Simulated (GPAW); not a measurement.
Mo:

```xyz
1
Lattice="-1.5838 1.5838 1.5838 1.5838 -1.5838 1.5838 1.5838 1.5838 -1.5838" Properties=species:S:1:pos:R:3 pbc="T T T"
Mo    0.0000    0.0000    0.0000
```

```yaml
Program: GPAW 26.7.0
Task: relaxation of cell and atoms
Functional: revPBE
Dispersion: D3(BJ)
Potentials_or_basis: the program's PAW data sets (release 1.2.1) made for this functional
Cutoff: 600 eV
Basis: pw
k_mesh: 12 × 12 × 12
Occupations: fermi-dirac, width 0.05 eV
Spin: no spin polarisation
```

At the start: pressure -13.5 GPa; volume 15.89 Å³/atom.

Q: Where does the relaxation end?

A: Over 3 steps the energy falls by 35.9 meV/atom and the volume is 15.08 Å³/atom (-5.1 %); space group Im-3m (No. 229, to 0.05 Å).

The path:
```csv
step,energy change (eV),largest force (eV/Å),pressure (GPa),volume (Å³)
1,0.0000,0.0000,-13.45,15.89
2,-0.0356,0.0000,1.25,15.01
3,-0.0359,0.0000,-0.08,15.08
```

Final structure:
```
CELL_PARAMETERS angstrom
-1.55630 1.55630 1.55630
1.55630 -1.55630 1.55630
1.55630 1.55630 -1.55630
ATOMIC_POSITIONS crystal
Mo 0.00000 0.00000 0.00000
```

Caveat: the real-space grid changes only in steps as the cell moves; pairwise dispersion overbinds metals, which lowers pressure and volume.

Timing: the revPBE+D3(BJ) cell relaxation behind this needed 21 s on one thread of Arm Neoverse V2. The host was shared with other jobs.
